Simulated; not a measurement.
# SnP: elastic constants

Aim: the elastic tensor from the stress of slightly strained cells, and the moduli that follow. Runs: cell and atoms relaxed (PAW); reference run (PAW).

Program: an electronic-structure code. Level of theory: DFT PBEsol, frozen-core PAW, scalar-relativistic unless said. These are calculated values, not measurements.

2 further runs of the same task are left out: 2 that didn't finish.

## (1) Starting point

It takes space group I4mm (No. 107, tetragonal). Conventional cell: a = 3.831 Å, b = 3.831 Å, c = 5.963 Å, α = 90.00°, β = 90.00°, γ = 90.00°. Sn (site symmetry 4mm) is surrounded by 5 P at 2.55 to 2.74 Å. Around P (site symmetry 4mm) lie 5 Sn at 2.55 to 2.74 Å.

Structure file:

```cif
data_structure
_symmetry_space_group_name_H-M 'I4mm'
_symmetry_Int_Tables_number 107
_cell_length_a 3.8310
_cell_length_b 3.8310
_cell_length_c 5.9630
_cell_angle_alpha 90.000
_cell_angle_beta 90.000
_cell_angle_gamma 90.000
_cell_volume 87.52
loop_
_atom_site_label
_atom_site_type_symbol
_atom_site_symmetry_multiplicity
_atom_site_Wyckoff_symbol
_atom_site_fract_x
_atom_site_fract_y
_atom_site_fract_z
_atom_site_occupancy
Sn1 Sn 2 a 0.00000 0.00000 0.00000 1
P1 P 2 a 0.00000 0.00000 0.42800 1
```

Cartesian axes are those of the input's lattice vectors. The structure goes back to a database entry.

## (2) Cell and atoms relaxed, PAW

The input, input.yaml:

```yaml
crystal:
  lattice:
    - [-1.9155, 1.9155, 2.9815]
    - [1.9155, -1.9155, 2.9815]
    - [1.9155, 1.9155, -2.9815]
  atoms:
    - { symbol: Sn, position: [0.0, 0.0, 0.0] }
    - { symbol: P, position: [0.428, 0.428, 0.0] }
kpoints:
  mp_grid: { grid: [18, 18, 18] }
scf:
  occupations: { method: fermi_dirac, width: 0.08 }
hamiltonian:
  xc: pbesol
  pseudopotentials: { kind: paw }
relax:
  f_tol: 0.002
  max_steps: 80
  cell: {}
output:
  forces: true
  stress: true
```

The run is started by

```bash
$ dft run input.yaml --threads 1 --pin off --max-ram 2048MiB --backend cpu --events-out ev --progress --plain --runs-dir out
```

What it wrote:

```text
Engine: dft
Pseudopotentials: kind: paw
Pseudopotential: Sn, paw, valence charge 14, recommended cutoff 420 eV (normal), Sn.paw
Pseudopotential: P, paw, valence charge 5, recommended cutoff 420 eV (normal), P.paw
Functional definition: PBEsol
  exchange = pbesol_x
  correlation = pbesol_c
Crystal: 2 atoms, lattice volume = 43.758 Å³
Basis set: ecut = 420 eV, 869 PW (Γ), exchange–correlation on 54×54×54 points (8 copies of the dense FFT grid, shifted against one another)
Bands: 14, of which v1, the nominal top of the filled ones, is band 10 counted from 1 (9 counted from 0)
Symmetry: 8 space group operations
Space group: I4mm (ITA 107), of the structure as read, at distance tolerance 3.5e-5 Å
k-points: 480 of 5832 (time reversal used)
Non-local potential: Sn, projectors of the file, l = 0: 2, l = 1: 2, l = 2: 2, l = 3: 2
Non-local potential: P, projectors of the file, l = 0: 2, l = 1: 2, l = 2: 2
PAW form: soft (Blöchl's): semilocal exchange-correlation on the pseudo side does not see the compensation charge
PAW frozen core: Sn, regenerated for the run's functional, and the local potential with it (the file was generated under x = pbe(κ = 0.804, μ = 0.2195149727645171), c = pbe(β = 0.06672455060314922))
PAW frozen core: P, regenerated for the run's functional, and the local potential with it (the file was generated under x = pbe(κ = 0.804, μ = 0.2195149727645171), c = pbe(β = 0.06672455060314922))
PAW one-centre angular grid: Sn, 590 points (default); XC on 64 Gauss nodes
PAW one-centre angular grid: P, 110 points (default); XC on 64 Gauss nodes
Initial density: superposition of atomic densities (neutral atoms: chi_scale 0, normalization atom), corrected by the library's trained network
Initial wavefunctions: pseudopotential atomic-orbital guess
Functional: x = pbesol(κ = 0.804, μ = 0.12345679012345678), c = pbesol(β = 0.046)
SCF iter   1: F=—  HF=-6689.935485 eV  |F-HF|=—  |Δ(HF+E_count)|=         —  Δρ=4.44e-3  dr2=1.43e-2  ethr=1.77e-3  ⟨swp⟩=6.1  Hψ=42156  notcnv=0
preconditioner: auto → Kerker (q_TF=auto, 2.374 Å⁻¹)  [metal: Δε(μ)=0.023 eV  Ē_g=18.341 eV  σ=0.080 eV  W_gap=0.07  n_scr=14 (ndim 8)  ℏωp=24.5 eV  f_vac=0.000  D(μ)=0.46/eV (n_scr^D=0)]
SCF iter   2: F=—  HF=-6689.930970 eV  |F-HF|=—  |Δ(HF+E_count)|=   4.51e-3  Δρ=2.54e-3  dr2=4.30e-3  ethr=7.52e-5  ⟨swp⟩=1.9  Hψ=11652  notcnv=0
SCF iter   3: F=—  HF=-6689.929717 eV  |F-HF|=—  |Δ(HF+E_count)|=   1.25e-3  Δρ=7.60e-4  dr2=1.48e-4  ethr=2.26e-5  ⟨swp⟩=2.6  Hψ=11459  notcnv=0
SCF iter   4: F=—  HF=-6689.929639 eV  |F-HF|=—  |Δ(HF+E_count)|=   7.83e-5  Δρ=3.24e-4  dr2=3.17e-5  ethr=7.78e-7  ⟨swp⟩=2.1  Hψ=10589  notcnv=0
SCF iter   5: F=—  HF=-6689.929641 eV  |F-HF|=—  |Δ(HF+E_count)|=   2.17e-6  Δρ=1.03e-4  dr2=4.24e-6  ethr=1.67e-7  ⟨swp⟩=2.0  Hψ=10891  notcnv=0
SCF iter   6: F=—  HF=-6689.929640 eV  |F-HF|=—  |Δ(HF+E_count)|=   1.16e-6  Δρ=2.62e-5  dr2=3.44e-7  ethr=2.23e-8  ⟨swp⟩=2.2  Hψ=11251  notcnv=0
SCF iter   7: F=-6689.929640 eV  HF=-6689.929640 eV  |F-HF|=7.35e-9  |Δ(HF+E_count)|=   4.82e-8  Δρ=4.76e-6  dr2=1.02e-8  ethr=5.26e-10  ⟨swp⟩=5.1  Hψ=24137  notcnv=0
SCF 1 converged in 7 iterations: F = -6689.929640 eV  dr2 = 1.02e-8
relax step   1: F+E_penalty+E_count = -6689.92963982 eV  Δ(F+E_penalty+E_count) = +0.000e0 eV  max|allowed force component| = 3.561e-1 eV/Å  Δτ_max = 0.0000 Å  P = +0.010 GPa  Ω = 43.758 Å³  (7 SCF iters, dr2 threshold 1.00e-7 eV, accepted)
Crystal: 2 atoms, lattice volume = 43.087 Å³
Basis set: ecut = 420 eV, 821 PW (Γ), exchange–correlation on 54×54×54 points (8 copies of the dense FFT grid, shifted against one another)
Initial density: handed on by an earlier stage of this run
Initial wavefunctions: those handed on with the density
iter 1 solved again at ethr=8.65e-6 eV; its pass at ethr=3.10e-3 eV (dr2=1.64e-3 eV) is discarded
SCF iter   1: F=—  HF=-6689.940755 eV  |F-HF|=—  |Δ(HF+E_count)|=         —  Δρ=2.16e-3  dr2=1.64e-3  ethr=8.65e-6  ⟨swp⟩=2.1  Hψ=52603  notcnv=0
preconditioner: auto → Kerker (q_TF=auto, 2.380 Å⁻¹)  [metal: Δε(μ)=0.018 eV  Ē_g=18.386 eV  σ=0.080 eV  W_gap=0.06  n_scr=14 (ndim 8)  ℏωp=24.7 eV  f_vac=0.000  D(μ)=0.46/eV (n_scr^D=0)]
SCF iter   2: F=—  HF=-6689.940472 eV  |F-HF|=—  |Δ(HF+E_count)|=   2.83e-4  Δρ=1.28e-3  dr2=6.33e-4  ethr=8.64e-6  ⟨swp⟩=1.1  Hψ=6763  notcnv=0
SCF iter   3: F=—  HF=-6689.940320 eV  |F-HF|=—  |Δ(HF+E_count)|=   1.52e-4  Δρ=1.52e-4  dr2=1.20e-5  ethr=3.33e-6  ⟨swp⟩=2.1  Hψ=8240  notcnv=0
SCF iter   4: F=—  HF=-6689.940320 eV  |F-HF|=—  |Δ(HF+E_count)|=   4.01e-7  Δρ=4.94e-5  dr2=1.10e-6  ethr=6.30e-8  ⟨swp⟩=2.6  Hψ=11760  notcnv=0
SCF iter   5: F=-6689.940320 eV  HF=-6689.940320 eV  |F-HF|=7.43e-10  |Δ(HF+E_count)|=   7.00e-8  Δρ=1.30e-5  dr2=7.94e-8  ethr=1.05e-9  ⟨swp⟩=5.1  Hψ=24043  notcnv=0
SCF 2 converged in 5 iterations: F = -6689.940320 eV  dr2 = 7.94e-8
relax step   2: F+E_penalty+E_count = -6689.94032017 eV  Δ(F+E_penalty+E_count) = -1.068e-2 eV  max|allowed force component| = 1.733e-2 eV/Å  Δτ_max = 0.0351 Å  P = +0.510 GPa  Ω = 43.087 Å³  energy of the carried Pulay correction = +1.929e-4 eV  (5 SCF iters, dr2 threshold 2.00e-7 eV, accepted)
Crystal: 2 atoms, lattice volume = 43.386 Å³
Basis set: ecut = 420 eV, 853 PW (Γ), exchange–correlation on 54×54×54 points (8 copies of the dense FFT grid, shifted against one another)
iter 1 solved again at ethr=3.19e-7 eV; its pass at ethr=3.10e-3 eV (dr2=6.06e-5 eV) is discarded
SCF iter   1: F=—  HF=-6689.940906 eV  |F-HF|=—  |Δ(HF+E_count)|=         —  Δρ=3.60e-4  dr2=8.32e-5  ethr=3.19e-7  ⟨swp⟩=3.4  Hψ=49507  notcnv=0
preconditioner: auto → Kerker (q_TF=auto, 2.378 Å⁻¹)  [metal: Δε(μ)=0.016 eV  Ē_g=18.366 eV  σ=0.080 eV  W_gap=0.05  n_scr=14 (ndim 8)  ℏωp=24.6 eV  f_vac=0.000  D(μ)=0.47/eV (n_scr^D=0)]
SCF iter   2: F=—  HF=-6689.940889 eV  |F-HF|=—  |Δ(HF+E_count)|=   1.67e-5  Δρ=2.18e-4  dr2=2.98e-5  ethr=3.19e-7  ⟨swp⟩=1.0  Hψ=6721  notcnv=0
SCF iter   3: F=—  HF=-6689.940881 eV  |F-HF|=—  |Δ(HF+E_count)|=   7.60e-6  Δρ=4.27e-5  dr2=1.16e-6  ethr=1.57e-7  ⟨swp⟩=2.3  Hψ=8388  notcnv=0
SCF iter   4: F=-6689.940881 eV  HF=-6689.940881 eV  |F-HF|=2.15e-8  |Δ(HF+E_count)|=   3.73e-8  Δρ=1.17e-5  dr2=8.42e-8  ethr=1.05e-9  ⟨swp⟩=5.4  Hψ=22378  notcnv=0
SCF 3 converged in 4 iterations: F = -6689.940881 eV  dr2 = 8.42e-8
relax step   3: F+E_penalty+E_count = -6689.94088114 eV  Δ(F+E_penalty+E_count) = -5.610e-4 eV  max|allowed force component| = 4.093e-3 eV/Å  Δτ_max = 0.0003 Å  P = -0.090 GPa  Ω = 43.386 Å³  energy of the carried Pulay correction = +1.067e-4 eV  (4 SCF iters, dr2 threshold 2.00e-7 eV, accepted)
Crystal: 2 atoms, lattice volume = 43.331 Å³
iter 1 solved again at ethr=5.36e-9 eV; its pass at ethr=3.10e-3 eV (dr2=1.02e-6 eV) is discarded
SCF iter   1: F=—  HF=-6689.940912 eV  |F-HF|=—  |Δ(HF+E_count)|=         —  Δρ=4.72e-5  dr2=1.46e-6  ethr=5.36e-9  ⟨swp⟩=3.4  Hψ=50136  notcnv=0
preconditioner: auto → Kerker (q_TF=auto, 2.378 Å⁻¹)  [metal: Δε(μ)=0.015 eV  Ē_g=18.370 eV  σ=0.080 eV  W_gap=0.05  n_scr=14 (ndim 8)  ℏωp=24.6 eV  f_vac=0.000  D(μ)=0.47/eV (n_scr^D=0)]
SCF iter   2: F=—  HF=-6689.940912 eV  |F-HF|=—  |Δ(HF+E_count)|=   3.22e-7  Δρ=2.71e-5  dr2=4.09e-7  ethr=5.36e-9  ⟨swp⟩=1.3  Hψ=7223  notcnv=0
SCF iter   3: F=-6689.940912 eV  HF=-6689.940912 eV  |F-HF|=1.92e-10  |Δ(HF+E_count)|=   8.10e-8  Δρ=5.57e-6  dr2=1.37e-8  ethr=1.41e-10  ⟨swp⟩=4.1  Hψ=27769  notcnv=0
SCF 4 converged in 3 iterations: F = -6689.940912 eV  dr2 = 1.37e-8
relax step   4: F+E_penalty+E_count = -6689.94091161 eV  Δ(F+E_penalty+E_count) = -3.046e-5 eV  max|allowed force component| = 1.327e-5 eV/Å  Δτ_max = 0.0002 Å  P = +0.000 GPa  Ω = 43.331 Å³  energy of the carried Pulay correction = +1.223e-4 eV  (3 SCF iters, dr2 threshold 2.67e-8 eV, accepted)
Initial wavefunctions: pseudopotential atomic-orbital guess (no wavefunctions were taken with the density)
iter 1 solved again at ethr=5.27e-7 eV; its pass at ethr=3.10e-3 eV (dr2=1.00e-4 eV) is discarded
SCF iter   1: F=—  HF=-6689.940795 eV  |F-HF|=—  |Δ(HF+E_count)|=         —  Δρ=1.11e-5  dr2=1.95e-8  ethr=5.27e-7  ⟨swp⟩=3.2  Hψ=60071  notcnv=0
eigensolver tolerance schedule: the retry pair's looser diagonalisation over-reported the residual by 5147.95 of it (diagonalisation noise at 7.05 of the residual, at the tolerance the schedule requests for it); recorded, not acted on — ethr = c·dr2/N_el stays at c = 1.0e-1
SCF iter   2: F=—  HF=-6689.940795 eV  |F-HF|=—  |Δ(HF+E_count)|=   1.71e-7  Δρ=6.84e-6  dr2=8.04e-9  ethr=1.02e-10  ⟨swp⟩=4.2  Hψ=16337  notcnv=0
SCF iter   3: F=—  HF=-6689.940795 eV  |F-HF|=—  |Δ(HF+E_count)|=   5.88e-9  Δρ=3.44e-6  dr2=3.01e-9  ethr=4.23e-11  ⟨swp⟩=2.0  Hψ=11530  notcnv=0
SCF iter   4: F=—  HF=-6689.940795 eV  |F-HF|=—  |Δ(HF+E_count)|=   1.98e-9  Δρ=1.87e-6  dr2=7.37e-10  ethr=1.58e-11  ⟨swp⟩=2.0  Hψ=9464  notcnv=0
SCF iter   5: F=—  HF=-6689.940795 eV  |F-HF|=—  |Δ(HF+E_count)|=  2.88e-10  Δρ=7.22e-7  dr2=1.53e-10  ethr=3.88e-12  ⟨swp⟩=2.0  Hψ=11399  notcnv=0
SCF iter   6: F=—  HF=-6689.940795 eV  |F-HF|=—  |Δ(HF+E_count)|=  6.64e-11  Δρ=4.29e-7  dr2=4.54e-11  ethr=1.00e-12  ⟨swp⟩=2.3  Hψ=10988  notcnv=0
SCF iter   7: F=-6689.940795 eV  HF=-6689.940795 eV  |F-HF|=1.09e-11  |Δ(HF+E_count)|=  2.73e-11  Δρ=1.83e-7  dr2=7.78e-12  ethr=1.00e-12  ⟨swp⟩=6.1  Hψ=28365  notcnv=0
SCF 5 converged in 7 iterations: F = -6689.940795 eV  dr2 = 7.78e-12
relax step   5: F+E_penalty+E_count = -6689.94079475 eV  Δ(F+E_penalty+E_count) = +1.169e-4 eV  max|allowed force component| = 5.744e-5 eV/Å  Δτ_max = 0.0000 Å  P = -0.002 GPa  Ω = 43.331 Å³  stress off target by 3.17e-3 GPa  SCF on the basis re-selected at this cell (its energy is not comparable with the rows above)  (7 SCF iters)
basis re-selected at this cell: Δ(F+E_penalty+E_count) = +1.169e-4 eV, ΔP = -0.002 GPa vs the last step (what re-selecting the basis moved, of the pressure what is left beyond the Pulay correction that the steps carried, after the strain that the cell walked since its last selection, with what the two solves' SCF thresholds leave and, on support functions, any second-order correction that the steps lacked; it is no measure of the basis error at this ecutwfc). This SCF's stress stands 3.17e-3 GPa from its target on what of the cell is left free (relax.cell.stress_tol is 5.00e-2 GPa) and its largest allowed force component is 5.74e-5 eV/Å (relax.f_tol is 2.00e-3 eV/Å): within both
SCF converged after 7 iterations
Free energy (F): -6689.940795 eV
Harris-Foulkes:  -6689.940795 eV  (|F-HF|=1.09e-11)
Internal energy: -6689.930565 eV  (E = F + TS)
E sigma→0 (E₀):  -6689.935680 eV
Entropy (-TS):   -0.010230 eV (-5.115 meV/atom)
Fermi energy:    10.080914 eV
--- Per-component energies (eV) ---
  E_band       = -72.806422
  E_kinetic    = 257.206996
  E_local      = -971.392774  (includes V_loc(G=0)·N_el)
  E_nonlocal   = 3.908290
  E_hartree    = 579.416873
  E_xc         = -440.270200
  E_vxc        = -157.731216  (∫ρ·V_xc dr)
  E_paw        = -4620.093083  (= ΣΔE_a)
  E_vpaw       = -363.631348  (= ΣTr[D̂ρ^β])
  E_aug_tail   = 0.000002  (compensation charges beyond the density's cutoff)
  E_ewald      = -1499.037606
  E_core_change = 0.330936  (= ΣΔE_core)
  E_smearing   = -0.010230  (= −TS)
  E_closure    = 0.000000  (closes the sum)
  Σ components = -6689.940795   (vs F -6689.940795, Δ=0.00e0)
--- Forces (eV/Å), atoms counted from 1 ---
  atom   1  Sn    -0.00000000     0.00000000    -0.00005744
  atom   2  P      0.00000000     0.00000000     0.00005744
  max |Σ_I F_I| component: 6.03e-9 eV/Å
--- Stress (GPa, compression-positive) ---
       -0.003175       0.000000      -0.000000
        0.000000      -0.003175      -0.000000
       -0.000000      -0.000000       0.000720
  P = ⅓ Tr σ = -0.0019 GPa (-0.019 kbar)
--- Relaxed structure (4 steps of the walk, 4 accepted, 1 SCFs on fresh bases) ---
  F+E_penalty+E_count = -6689.94079475 eV   max|allowed force component| = 5.744e-5 eV/Å   (the final SCF, on the basis selected at the relaxed cell)
  cell:  # Å, volume = 43.3314 Å³
    - [-1.9108083734299586, 1.9108083734299586, 2.966935166685521]
    - [1.9108083734299586, -1.9108083734299586, 2.966935166685521]
    - [1.9108083734299586, 1.9108083734299586, -2.966935166685521]
  atoms:
    - { symbol: Sn, position: [-0.005969464886924272, -0.005969464886924272, -3.6644961133411675e-34] }
    - { symbol: P, position: [0.4339694648869242, 0.4339694648869242, 1.9724102738758302e-33] }
```

Run time: 2.3 min. Hardware: 1 thread of AMD EPYC 7R43 (Zen 3), shared host; peak memory 0.69 GiB.

Step by step:

```
step  energy from step 1 (eV/cell)  largest force component (eV/Å)  pressure (GPa)  volume (Å³)
   1                        0.0000                          0.3561            0.01        43.76
   2                       -0.0107                          0.0173            0.51        43.09
   3                       -0.0112                          0.0041           -0.09        43.39
   4                       -0.0113                          0.0000            0.00        43.33
   5                       -0.0112                          0.0001            0.00        43.33
```

Step 1 is the start. Step 5 repeats the geometry before on a plane-wave basis chosen anew for that cell, so the energy can jump there without any move; the table keeps such jumps.

| input's cell | before | after | change |
| --- | --- | --- | --- |
| a (Å) | 4.028 | 4.013 | -0.4 % |
| b (Å) | 4.028 | 4.013 | -0.4 % |
| c (Å) | 4.028 | 4.013 | -0.4 % |
| α (°) | 123.22 | 123.13 | -0.08° |
| β (°) | 123.22 | 123.13 | -0.08° |
| γ (°) | 84.52 | 84.65 | +0.14° |
| volume (Å³/atom) | 21.88 | 21.67 | -1.0 % |

The largest move, 0.04 Å, apart from the change of the cell, is shared by several atoms, Sn1 among them.

[end of part 1 of 2]
